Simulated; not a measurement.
This script for a check of PAW against all-electron LAPW of Ca, space group I4/mmm with the program's Python interface holds a mistake.

Script `paw_lapw.py`:
```python
"""Checking the PAW result for Ca with LAPW."""

import dft
import numpy as np

FUNCTIONAL = "lda"
FILLING = "fermi_dirac"
SIGMA = 0.1


def count_gap(report):
    # lowest empty less highest filled band, counting bands; zero where they overlap
    return max(report.get("gap_by_band_count_ev") or 0.0, 0.0)

crystal = (
    dft.Lattice.of((-2.205205, 2.205205, 2.196115), (2.205205, -2.205205, 2.196115), (2.205205, 2.205205, -2.196115))
    .atom("Ca", (0.5, 0.5, 0.0))
)

setup = (
    crystal.calculation()
    .functional(FUNCTIONAL)
    .kpoints(7, center="gamma")
    .occupations(FILLING, width=SIGMA)
    .stress()
    .forces()
    .band_table()
)
variants = {
    "PAW": setup.pseudopotentials("paw"),
    "LAPW": setup.pseudopotentials("all_electron", lapw=True),
}
# totals differ by the cores that each treatment holds, so compare what does not depend on them
row = []
for label, variant in variants.items():
    data = variant.run(threads=1).report
    levels = np.array(data["eigenvalues_ev"][0]) - data["fermi_energy_ev"]
    print(label, "levels at the first k-point near E_F:", np.round(levels[np.abs(levels) < 5], 3))
    rows.append((label, data["n_electrons"], np.trace(data["stress_gpa"]) / 3, count_gap(data)))
for row in rows:
    print("; ".join(f"{name} = {round(v, 4) if isinstance(v, float) else v}" for name, v in zip(["treatment", "electrons in bands", "P GPa", "gap by band count eV"], row)))
```

Output of `python paw_lapw.py`:
```text
DeckWarning: basis.ecutwfc = 420 eV, auto-derived from the records' recommended cutoffs: set by Ca (normal level)
PAW levels at the first k-point near E_F: [-4.022  2.154  2.173  2.173  3.208]
Traceback (most recent call last):
  File "paw_lapw.py", line 39, in <module>
    rows.append((label, data["n_electrons"], np.trace(data["stress_gpa"]) / 3, count_gap(data)))
    ^^^^
NameError: name 'rows' is not defined. Did you mean: 'row'?
```
(Warnings from the package without file and line.)

Find the fault and give the corrected script.

The fault: a variable's name is misspelt. The change:

```diff
--- before
+++ after
@@ -33,3 +33,3 @@
 # totals differ by the cores that each treatment holds, so compare what does not depend on them
-row = []
+rows = []
 for label, variant in variants.items():
```

The mended script runs so:

```console
$ python paw_lapw.py
DeckWarning: basis.ecutwfc = 420 eV, auto-derived from the records' recommended cutoffs: set by Ca (normal level)
PAW levels at the first k-point near E_F: [-4.022  2.154  2.173  2.173  3.208]
LAPW levels at the first k-point near E_F: [-4.022  2.155  2.173  2.173  3.21 ]
treatment = PAW; electrons in bands = 10.0; P GPa = -1.8802; gap by band count eV = 0.0
treatment = LAPW; electrons in bands = 10.0; P GPa = -1.8802; gap by band count eV = 0.0
```
(Warnings from the package without file and line.)

Notes:
- The computed bands are complete only to about 2.5 eV above the Fermi level.
- For a metal this k-point mesh is coarse: on a finer one energies can move by several to tens of meV an atom and pressures by half a GPa or more, differences at one mesh by less.
- Within a few hundredths of an angstrom the cell has the higher group Im-3m; the lower one is a small distortion.
- A gap by band count of zero or less means overlapping bands, a metal.
- This isn't the structure that Ca takes at ambient conditions.
- Levels are Kohn-Sham eigenvalues on this mesh.
- Pressure is positive in compression; the treatments may keep other shells as core, so totals and counts of electrons can differ.
- Finished in 3.7 s on 1 thread of Arm Neoverse V1 (shared host), peak memory 0.35 GiB.

(A comment or docstring line of the script was reworded after the run, the code is as it ran; lines on the test bed's own set-up are left out of the output.)
